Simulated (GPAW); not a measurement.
# Cr (P6_3/mmc) in GPAW: equation of state

How stiff is Cr in PBE, and what volume does it want? The cell is scaled to several volumes.

Program: GPAW 26.7.0. These are calculated values, not measurements. Logs are shortened: lines on timing, memory, paths and dates and some standing lists are left out, and cuts for length are marked. The log counts tension as positive stress, the text compression.

## Step 1: The crystal as given

Symmetry: P6_3/mmc, No. 194, hexagonal system. Conventional cell: a = 2.714 Å, b = 2.714 Å, c = 4.410 Å, α = 90.00°, β = 90.00°, γ = 120.00°. Cr (site symmetry -6m2) is surrounded by 12 Cr at 2.71 Å.

This isn't the form of Cr at room conditions, which is bcc.

## Step 2: Equation of state, PBE, collinear spin, ferromagnetic start

File run.py:

```python
from ase.eos import EquationOfState
from ase.io import Trajectory, read
from ase.units import GPa
from gpaw import GPAW, PW

atoms = read('POSCAR')
atoms.set_initial_magnetic_moments([3.0, 3.0])

traj = Trajectory('eos.traj', 'w')
volumes, energies = [], []
for x in [0.94, 0.96, 0.98, 1.0, 1.02, 1.04, 1.06]:
    a = atoms.copy()
    a.set_cell(atoms.cell * x**(1 / 3), scale_atoms=True)
    calc = GPAW(mode=PW(600),
                xc='PBE',
                kpts={'size': (11, 11, 6), 'gamma': True},
                occupations={'name': 'fermi-dirac', 'width': 0.05},
                nbands=17,
                convergence={'density': 1e-05, 'energy': 1e-05},
                maxiter=150,
                txt=f'eos-{x:.2f}.txt')
    a.calc = calc
    energies.append(a.get_potential_energy(force_consistent=True))
    volumes.append(a.get_volume())
    p = -a.get_stress()[:3].mean() / GPa
    calc.write(f'eos-{x:.2f}.gpw')
    traj.write(a)
    print(f'{x:.2f} {volumes[-1]:10.4f} A^3 {energies[-1]:14.6f} eV {p:9.3f} GPa', flush=True)

v0, e0, B = EquationOfState(volumes, energies, eos='birchmurnaghan').fit()
print(f'V0 = {v0:.4f} A^3, E0 = {e0:.6f} eV, B0 = {B / GPa:.2f} GPa')
```

File POSCAR:

```
Cr
1.0
    2.7140000000      0.0000000000      0.0000000000
   -1.3570000000      2.3503929459      0.0000000000
    0.0000000000      0.0000000000      4.4100000000
Cr
2
Direct
    0.6666666667      0.3333333333      0.7500000000
    0.3333333333      0.6666666667      0.2500000000
```

Potentials or basis: GPAW PAW data sets (gpaw-data 1.2.1), pw.

Started as:

```
$ OMP_NUM_THREADS=1 python run.py
```

What it wrote:

```text
__  _  _
 | _ |_)|_||  |
 |__||  | ||/\| - 26.7.0

Input parameters:
  mode=PW(ecut=600.0),
  convergence={'density': 1e-05, 'energy': 1e-05},
  kpts=MonkhorstPack(size=(11, 11, 6), gamma=True),
  maxiter=150,
  nbands=17,
  occupations=Occupations(name='fermi-dirac', width=0.05),
  xc=XC(name='PBE')

Diagonalizing LCAO Hamiltonian
Converting LCAO to pw mode

          Cr

        Cr

Atoms  # Å, Bohr magnetons
|   | symbol |         x |        y |        z |    initial magnetic moments |
|---|--------|-----------|----------|----------|-----------------------------|
| 0 |     Cr |  1.329298 | 0.767471 | 3.239981 | ( 0.0000,  0.0000,  3.0000) |
| 1 |     Cr | -0.000000 | 1.534942 | 1.079994 | ( 0.0000,  0.0000,  3.0000) |

Unit cell  # Å
| periodic |         x |        y |        z |  lengths |     angles |
|----------|-----------|----------|----------|----------|------------|
|      yes |  2.658597 | 0.000000 | 0.000000 | 2.658597 |  90.000000 |
|      yes | -1.329298 | 2.302412 | 0.000000 | 2.658597 |  90.000000 |
|      yes |  0.000000 | 0.000000 | 4.319975 | 4.319975 | 120.000000 |

Number of symmetries: 12
Symmetry operations  # r_c * U_cc + t_c -> r_c
|    | kind |            matrix            |
|----|------|------------------------------|
|  0 |  σ   |  1, 1, 0,  0,-1, 0,  0, 0, 1 |
|  1 |  S6  |  1, 1, 0, -1, 0, 0,  0, 0,-1 |
|  2 |  E   |  1, 0, 0,  0, 1, 0,  0, 0, 1 |
|  3 |  C2  |  1, 0, 0, -1,-1, 0,  0, 0,-1 |
|  4 |  C2  |  0, 1, 0,  1, 0, 0,  0, 0,-1 |
|  5 |  C3  |  0, 1, 0, -1,-1, 0,  0, 0, 1 |
|  6 |  S6  |  0,-1, 0,  1, 1, 0,  0, 0,-1 |
|  7 |  σ   |  0,-1, 0, -1, 0, 0,  0, 0, 1 |
|  8 |  σ   | -1, 0, 0,  1, 1, 0,  0, 0, 1 |
|  9 |  i   | -1, 0, 0,  0,-1, 0,  0, 0,-1 |
| 10 |  C3  | -1,-1, 0,  1, 0, 0,  0, 0, 1 |
| 11 |  C2  | -1,-1, 0,  0, 1, 0,  0, 0,-1 |

BZ-sampling:
  Number of BZ points: 726
  Number of IBZ points: 84

  Monkhorst-Pack size: [11, 11, 6]
  Monkhorst-Pack shift: [0.0, 0.0, 0.08333333333333333]

K-points  # in reciprocal-cell coordinates
|     |                                coordinates |     weight |
|-----|--------------------------------------------|------------|
|   0 | (  0.00000000,   0.00000000,   0.00000000) | 0.00137741 |
|   1 | (  0.00000000,   0.00000000,   0.16666667) | 0.00275482 |
|   2 | (  0.00000000,   0.00000000,   0.33333333) | 0.00275482 |
|   3 | (  0.00000000,   0.00000000,   0.50000000) | 0.00137741 |
|   4 | (  0.09090909,   0.00000000,  -0.33333333) | 0.00826446 |
|   5 | (  0.09090909,   0.00000000,  -0.16666667) | 0.00826446 |
|   6 | (  0.09090909,   0.00000000,   0.00000000) | 0.00826446 |
|   7 | (  0.09090909,   0.00000000,   0.16666667) | 0.00826446 |
|   8 | (  0.09090909,   0.00000000,   0.33333333) | 0.00826446 |
|   9 | (  0.09090909,   0.00000000,   0.50000000) | 0.00826446 |
| ... |                                            |            |
|  83 | (  0.45454545,   0.45454545,   0.50000000) | 0.00826446 |

Plane wave coefficients: 905
Cutoff: 600.0 eV

Spin-components: 2 (collinear spins)
Bands:           17
Projectors:      12
Spin-degeneracy: 1
Datatype:        complex128

Density:
  Valence electrons: 12.0
  Components: 2
  Grid points: [16 16 25]
  Charge: 0.0  # |e|

Potential:
  Grid points: [16 16 25]

species:
  Cr:
    name:    Chromium
    Z:       24.0
    valence: 6
    core:    18
    charge:  0.0  # [|e|]
    compensation charges:
      type: gauss
      rc: 0.35  # [Å]
      lmax: 2
    cutoffs:
      filter: 2.14  # [Å]
      core: 3.04  # [Å]
    projectors
    | kind |    occ | energy [eV] | rcut [Å] |
    |------|--------|-------------|----------|
    |   4s |  1.000 |      -4.007 |    1.164 |
    |   4p |  0.000 |      -0.989 |    1.217 |
    |   3d |  5.000 |      -2.913 |    1.111 |
    |    s |        |      23.205 |    1.164 |
    |    p |        |      26.223 |    1.217 |
    |    d |        |      24.299 |    1.111 |

    Using partial waves for Cr as LCAO basis

Reference energy: -57164.754899  # eV

eigensolver:
  PPCG
  Converge bands: occupied
  niter=2

density mixing:
  MSR1-Mixer
  Pratt-step length: 0.05
  Maximum mixing coefficient: 0.75
  Old densities: 10
  SVD Regularization: 0.005
  Good broyden scale: 1.0
  Trust region scale: 1.0
  Backstep threshold: 4.0
  History deletion threshold: 6.0
  Fourier metric: weight=20.0, sigma=0.015

occupation numbers:
  Fermi-Dirac:
    width: 0.0500  # eV

poisson solver:
  ecut: 4800.0  # eV

xc functional:
  name: PBE with 2 nearest neighbor stencil

convergence criteria:
- Maximum integral of absolute [dens]ity change: 1e-05 electrons / valence electron
- Maximum [total energy] change in last 3 cyles: 1e-05 eV / valence electron
- Maximum integral of absolute [eigenst]ate change: 4e-08 eV^2 / valence electron
maximum number of iterations: 150

SCF iterations
|iter     | |      energy | eigst |  dens |  magmom |
|---------|-|-------------|-------|-------|---------|
|iter:   1| |  -17.049257 | -0.06 |       |  +5.9956|
|iter:   2| |  -17.077860 | -1.91 | -0.62 |  +5.8892|
|iter:   3| |  -17.494299 | -1.59 | -0.64 |  +4.3344|
|iter:   4| |  -17.659039 | -1.80 | -0.92 |  +2.7312|
|iter:   5| |  -17.692361 | -2.46 | -1.45 |  +2.3500|
|iter:   6| |  -17.703648 | -2.32 | -1.52 |  +1.5600|
|iter:   7| |  -17.708990 | -2.49 | -1.62 |  +1.2298|
|iter:   8| |  -17.711286 | -2.97 | -1.97 |  +1.2070|
|iter:   9| |  -17.711518 | -4.03 | -2.48 |  +1.2300|
|iter:  10| |  -17.711701 | -4.85 | -2.73 |  +1.2621|
|iter:  11| |  -17.711888 | -5.15 | -3.04 |  +1.2987|
|iter:  12| |  -17.711934 | -6.02 | -3.48 |  +1.3089|
|iter:  13| |  -17.711960c| -6.37 | -3.76 |  +1.3150|
|iter:  14| |  -17.711974c| -6.71 | -4.10 |  +1.3185|
|iter:  15| |  -17.711978c| -7.46c| -4.61 |  +1.3196|
|iter:  16| |  -17.711977c| -8.03c| -5.41c|  +1.3195|

Converged in 16 steps
Energy contributions relative to reference atoms: (reference = -57164.754899)

Energy contributions:
  Kinetic:         -43.640588
  Coulomb:          29.837355
  Zero:              0.363046
  External:          0.000000
  Xc:               -4.253526
  Entropy:          -0.036530
  Spinorbit:         0.000000
  ----------------------------
  Free energy:     -17.730242
  Extrapolated:    -17.711977

dipole moment: (0.000014, 0.000025, 0.000047)  # |e|*Ang

Total magnetic moment: (0.000000, 0.000000, 1.319478)

Local magnetic moments
|        x |        y |        z |
|----------|----------|----------|
| 0.000000 | 0.000000 | 0.585484 |  # Cr   0
| 0.000000 | 0.000000 | 0.585484 |  # Cr   1

Fermi level: 9.258
Eigenvalues  # (at kpt = [0.000, 0.000, 0.000])
| band index |      eig [eV] | occ [0-1] |      eig [eV] | occ [0-1] |
|------------|---------------|-----------|---------------|-----------|
|          0 |         2.024 |     1.000 |         2.261 |     1.000 |
|          1 |         5.627 |     1.000 |         5.969 |     1.000 |
|          2 |         8.657 |     1.000 |         9.146 |     0.903 |
|          3 |         8.657 |     1.000 |         9.210 |     0.722 |
|          4 |         8.696 |     1.000 |         9.210 |     0.722 |
|          5 |         9.054 |     0.983 |         9.621 |     0.001 |
|          6 |         9.054 |     0.983 |         9.621 |     0.001 |
|          7 |         9.530 |     0.004 |        10.072 |     0.000 |
|          8 |         9.530 |     0.004 |        10.164 |     0.000 |
|          9 |         9.856 |     0.000 |        10.164 |     0.000 |
|         10 |        10.864 |     0.000 |        11.520 |     0.000 |
|         11 |        10.864 |     0.000 |        11.520 |     0.000 |
|         12 |        17.253 |     0.000 |        17.666 |     0.000 |
|         13 |        19.381 |     0.000 |        19.795 |     0.000 |
|        ... |               |           |               |           |
|         16 |        19.599 |     0.000 |        19.964 |     0.000 |

No gap
No difference between direct/indirect transitions

Stress tensor  # eV/Ang^3
|        x |         y |         z |
|----------|-----------|-----------|
| 0.134170 |  0.000000 |  0.000000 |
| 0.000000 |  0.134170 | -0.000000 |
| 0.000000 | -0.000000 |  0.092339 |

# Writing to eos-0.94.gpw (mode='')
```

Wall time 7.4 min (1 thread of Arm Neoverse V1, shared host); peak memory 0.3 GiB.

What came out:

| Property | Result |
| --- | --- |
| Equilibrium volume | 12.16 Å³/atom (rough: see the caveat) |
| Bulk modulus at fixed shape and positions | 308 GPa (rough) |

Energy against volume, from the lowest point:
```csv
volume (Å³/atom),energy (meV/atom)
13.222,0.00
13.503,34.87
13.784,73.73
14.066,115.94
14.347,160.44
14.628,206.16
14.910,253.02
```

Caveat: the fit is doubtful: noisy points or a state that changes with volume; the minimum lies near or beyond the end of the volumes run; the cell was scaled at fixed shape and fractional positions, which overstates the stiffness of a crystal with free parameters, most of all of layers and chains.
